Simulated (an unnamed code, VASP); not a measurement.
CuO (Tenorite): VASP and the unnamed code over several settings

```xyz
4
Lattice="2.3261 -1.6998 0.0000 2.3261 1.6998 0.0000 -0.8443 0.0000 5.0239" Properties=species:S:1:pos:R:3 pbc="T T T"
Cu    0.7409   -0.8499    2.5120
Cu    1.1631    0.8499    0.0000
O     1.6929    0.2774    3.7679
O     2.1151   -0.2774    1.2560
```

Change from the starting cell: volume scaled by 0.98.

Single points on this cell with VASP 6.6.1 and the unnamed code. Each row is one pair of runs. Alike in all rows: spin: off; k mesh: 10 × 10 × 5; smearing: fermi-dirac, width 0.05 eV; VASP's potentials, cutoff: VASP PAW PBE potentials, release 64 (Cu, O), 520 eV.

```csv
level,"unnamed code's potentials, cutoff","gap on the k mesh at the Fermi level (eV), VASP","gap on the k mesh at the Fermi level (eV), the unnamed code","pressure (GPa), VASP","pressure (GPa), the unnamed code","largest component of the traceless stress (GPa), VASP","largest component of the traceless stress (GPa), the unnamed code"
PBE,"PseudoDojo stringent (PBE files), 1415 eV",none,none,10.4,9.5,1.74,1.59
PBE,"unnamed-code PAW polarizable, 420 eV",none,none,10.4,9.7,1.74,1.69
PBE,"SPMS NC, 1034 eV",none,none,10.4,10.2,1.74,1.67
PBE,"unnamed-code PAW earlier set, 1050 eV",none,none,10.4,9.7,1.74,1.69
PBE,"unnamed-code PAW, 420 eV",none,none,10.4,9.7,1.74,1.67
PBE,"SSSP efficiency PAW, 1225 eV",none,none,10.4,9.9,1.74,1.69
PBE,"SSSP precision PAW, 1225 eV",none,none,10.4,9.9,1.74,1.69
PBEsol,"unnamed-code PAW, 420 eV",none,none,1.7,1.0,1.31,1.70
```

Pressure (GPa): the two programs differ by at most 0.9; largest component of the traceless stress (GPa): the two programs differ by at most 0.392.

A gap of «none» marks a metal or a gap that the smearing closes.

Caveats: the run has no spin polarisation (some rows); semilocal functionals often make such compounds metallic where correlation or magnetic order opens a gap, which also shifts bond lengths (some rows); the PAW data sets were made with another functional, which shifts forces and pressure a little (VASP); the pressure holds a Pulay correction of +0.7 GPa for the finite cutoff (unnamed code); the pressure holds a Pulay correction of +0.4 GPa for the finite cutoff (unnamed code); the pressure holds a Pulay correction of +0.8 GPa for the finite cutoff (unnamed code); the PAW data sets come from PBE, with cores solved anew for the run's functional, which leaves a small shift of forces and pressure (unnamed code).

Wall times: PBEsol single point in the unnamed code, 8 s on one thread; PBE single point in the unnamed code (7 runs), 3.8 to 38 s each on 1 to 2 threads. They ran on various AMD EPYC, Arm Neoverse and Intel Xeon processors. The hosts were shared, and the unnamed code was a development build.
